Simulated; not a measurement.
## Be2B and its competing phases

These are results of an electronic-structure code, DFT PBE, scalar-relativistic, plane waves, PAW, not measurements. All cells share a 420 eV cutoff and Γ-centred k meshes spaced about 0.3 Å⁻¹ or finer (0.25 for metals, 2π included). No spin polarisation.

Formation energies are uncorrected and refer to the elements' standard structures at the same level.

All energies are static (0 K, no zero-point motion).

The competitors are the elements and 2 reference phases of this chemical system (from databases or known types: Be2B, Be4B), relaxed at the same level; other known phases may be missing.

The candidate was reached from: In2Au type (Fm-3m).

```
Be B
1.0
     0.00000    2.28464    2.28464
     2.28464    0.00000    2.28464
     2.28464    2.28464    0.00000
Be B
2 1
Direct
  0.25000 0.25000 0.25000
  0.75000 0.75000 0.75000
  0.00000 0.00000 0.00000
```

Q: Into what would it decompose?

A: Its formation energy is 0.042 eV/atom. The lowest competing mixture at this composition is this:

```json
{"phase": "B", "space group": "-", "source": "element", "share of atoms": "0.1667", "ΔE_f (eV/atom)": "0.000"}
{"phase": "Be4B", "space group": "P4/nmm (No. 129)", "source": "Materials Project", "share of atoms": "0.8333", "ΔE_f (eV/atom)": "-0.016"}
```

The mixture lies at -0.013 eV/atom, and the candidate lies 55 meV/atom above it (56 meV/atom from unrounded values). The same end was reached from a cell as deposited in COD. It is metastable at best. Phonons aren't part of this comparison. It has the anti-fluorite type.
